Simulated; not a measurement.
# YGe: what symmetry allows forces and stress to be

```
Y Ge
1.0
     2.00822   -5.05950    0.00000
     2.00822    5.05950    0.00000
     0.00000    0.00000    3.95737
Y Ge
2 2
Cartesian
  2.0082 3.5329 1.0032
  2.0082 -3.5329 2.9818
  2.0082 0.8083 0.9755
  2.0082 -0.8083 2.9542
```

Method: DFT PBE, scalar-relativistic, plane waves, PAW.

Cutoff 420 eV; k points 10×10×10 on the computed 4-atom cell (Γ-centred); Gaussian smearing, width 0.10 eV; no spin polarisation.

This distorted cell has space group Cmc2_1, with 4 operations.

Q: Without a calculation: in which directions can each atom feel a force?

A: A force must be left unchanged by every operation that keeps its atom in place, so it lies in the space that those operations leave fixed. Atoms that the group maps onto each other feel forces of one size.
| atom | site symmetry | operations at the site | equivalent to atom | allowed force (Cartesian) |
| --- | --- | --- | --- | --- |
| Y1 | m.. | 2 | 1 | in the plane normal to (1.00, 0.00, 0.00) |
| Y2 | m.. | 2 | 1 | in the plane normal to (1.00, 0.00, 0.00) |
| Ge3 | m.. | 2 | 3 | in the plane normal to (1.00, 0.00, 0.00) |
| Ge4 | m.. | 2 | 3 | in the plane normal to (1.00, 0.00, 0.00) |

That leaves 4 independent force components of 12, tied by 1 condition that the forces sum to zero, so 3 remain. A relaxation in this cell that keeps the symmetry moves the atoms in these directions alone.

Q: And the stress tensor?

A: It must be invariant under the point group, which leaves 3 independent components: yz, xz, xy vanish.

Q: Do the computed values obey this?

A: Yes. Forces (eV/Å):
```
Y1   0.000  1.473 -0.151
Y2   0.000 -1.473 -0.151
Ge3  0.000 -0.059  0.151
Ge4  0.000  0.059  0.151
```

Stress (GPa, compression positive, xx yy zz yz xz xy): 13.24 21.71 7.17 0.00 0.00 0.00. The program imposes the same operations on density, forces and stress, so this confirms the analysis and is no independent test of the calculation.

Run time: the PBE single point behind this (4 atoms in its input) needed 19 s of wall time on one thread (processor not recorded). Command: `dft run input.yaml --threads 1 --pin off --max-ram 1331MiB --backend cpu --events-out ev --progress --plain --runs-dir out`. The program was a development build.
